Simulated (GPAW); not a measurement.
Wanted: an ASE script for a GPAW 26.7.0 run.

* Task: relaxation of cell and atoms
* Functional: BLYP
* Potentials or basis: PAW data sets generated in the run's folder for this functional
* Cutoff: 600 eV
* Basis: pw
* k mesh: 9 × 9 × 4
* Occupations: fermi-dirac, width 0.05 eV
* Spin: no spin polarisation
* Eigensolver: davidson
* Maxiter: 150
* Optimizer: BFGS
* Fmax: 0.01 eV/Å
* Max steps: 40
* Convergence: density=1e-05 forces=0.0001

The structure of MoS2 lies in POSCAR:

```
MoS2
1.0
    3.2274645616      0.0000000000      0.0000000000
   -1.6137322808      2.7950663001      0.0000000000
    0.0000000000      0.0000000000      6.3124734200
Mo S
1 2
Direct
    0.0000000000      0.0000000000      0.5000000000
    0.6666666667      0.3333333333      0.7446806800
    0.3333333333      0.6666666667      0.2553193200
```

Measurements of this composition are mostly on another form, of space group No. 194.

The input as run:

run.py

```python
from ase.filters import FrechetCellFilter
from ase.io import read, write
from ase.optimize import BFGS
from gpaw import GPAW, PW, setup_paths

setup_paths.insert(0, '.')

atoms = read('POSCAR')

calc = GPAW(mode=PW(600),
            xc='BLYP',
            kpts={'size': (9, 9, 4), 'gamma': True},
            occupations={'name': 'fermi-dirac', 'width': 0.05},
            nbands=25,
            convergence={'density': 1e-05, 'forces': 0.0001},
            eigensolver='davidson',
            maxiter=150,
            txt='gpaw.txt')
atoms.calc = calc
opt = BFGS(FrechetCellFilter(atoms), trajectory='relax.traj', logfile='-')
done = opt.run(fmax=0.01, steps=40)
calc.write('gs.gpw')
write('result.traj', atoms)
print('Converged:', done)
print('Cell:', atoms.cell.cellpar().round(4))
print('Volume:', round(atoms.get_volume(), 4))
print(atoms.get_scaled_positions().round(5))
```

Potentials or basis: PAW data sets generated in the run's folder for this functional, pw.

Launch:

```bash
$ gpaw-setup -f BLYP Mo S
$ OMP_NUM_THREADS=1 python run.py
```

It gave:

```
Relaxed volume                         : 26.20 Å³/atom
Relaxed cell                           : a = 3.305 Å, b = 3.305 Å, c = 8.312 Å, α = 90.00°, β = 90.00°, γ = 120.00°
Space group after relaxing (to 0.05 Å) : P-3m1 (No. 164)
Energy gained by relaxing              : 39.3 meV/atom
Ionic steps                            : 19
Pressure after relaxing                : 0.0 GPa
Band gap on the k mesh                 : none (metal or under the smearing width)
```

Caveat: the real-space grid changes only in steps as the cell moves; the volume moved by over 15 % at a fixed basis, so the end points are rough; this functional lacks dispersion, which binds the layers, so the pressure and a relaxed spacing across them are unreliable, and here the layers came unbound.

Run time: 12 min on 1 thread of Arm Neoverse V1 (shared host), peak memory 0.33 GiB.
